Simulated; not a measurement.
LuNiC2:

```xyz
4
Lattice="3.4477 0.0000 0.0000 0.0000 2.2284 2.9570 0.0000 -2.2284 2.9570" Properties=species:S:1:pos:R:3 pbc="T T T"
Lu    0.0000    0.0000    5.9035
Ni    1.7239    0.0000    2.3000
C     1.7239   -0.6870    4.1335
C     1.7239    0.6870    4.1335
```

The cell is a database's computed one.

```yaml
Program: an electronic-structure code
Task: single point
Functional: PBE
Potentials_or_basis: built-in PAW
Cutoff: "420 eV (not typed: the program's choice for these potentials)"
k_mesh: 8 × 8 × 8
Occupations: fermi-dirac, width 0.05 eV
Spin: collinear spin, ferromagnetic start
Starting_moments: "[0.0, 1.0, 0.0, 0.0] μB"
```

On this cell: pressure 4.3 GPa; largest force 0.072 eV/Å; net moment 0.00 μB per cell; band gap on the k mesh none (metal or under the smearing width).

The same run follows on a disturbed copy (atoms moved at random, drawn with an rms of 0.05 Å):

```
Lu Ni C
1.0
     3.44770    0.00000    0.00000
     0.00000    2.22836    2.95700
     0.00000   -2.22836    2.95700
Lu Ni C
1 1 2
Direct
  0.99549 0.99818 0.99903
  0.49866 0.37728 0.39891
  0.50260 0.54190 0.83694
  0.49052 0.87024 0.54322
```

Task: What changes?

Result: The energy (extrapolated to zero smearing) moves by +39.1 meV/atom; pressure 5.2 GPa; largest force 2.174 eV/Å; net moment 0.00 μB per cell; band gap on the k mesh none (metal or under the smearing width).

Forces in eV/Å, atoms in the order of the input:
```
Lu   0.023 -0.119 -0.038
Ni  -0.061  2.172  0.072
C   -0.125 -0.289  1.226
C    0.163 -1.763 -1.260
```

Stress tensor (GPa, compression positive):
```
3.26 0.28 0.16
0.28 4.96 1.72
0.16 1.72 7.27
```

Caveats: spin-orbit coupling is left out, which moves the levels of the heavy elements; the starting moments weren't kept.

Of two timed runs behind this (PBE single point; inputs of 4 atoms), the shorter needed 64 s of wall time and the longer 2.2 min, on one thread of Intel Xeon at 2.3 GHz. Launch command: `dft run input.yaml --threads 1 --pin off --max-ram 3584MiB --backend cpu --events-out ev --progress --plain --runs-dir out`. The hosts were shared, and the program was a development build.
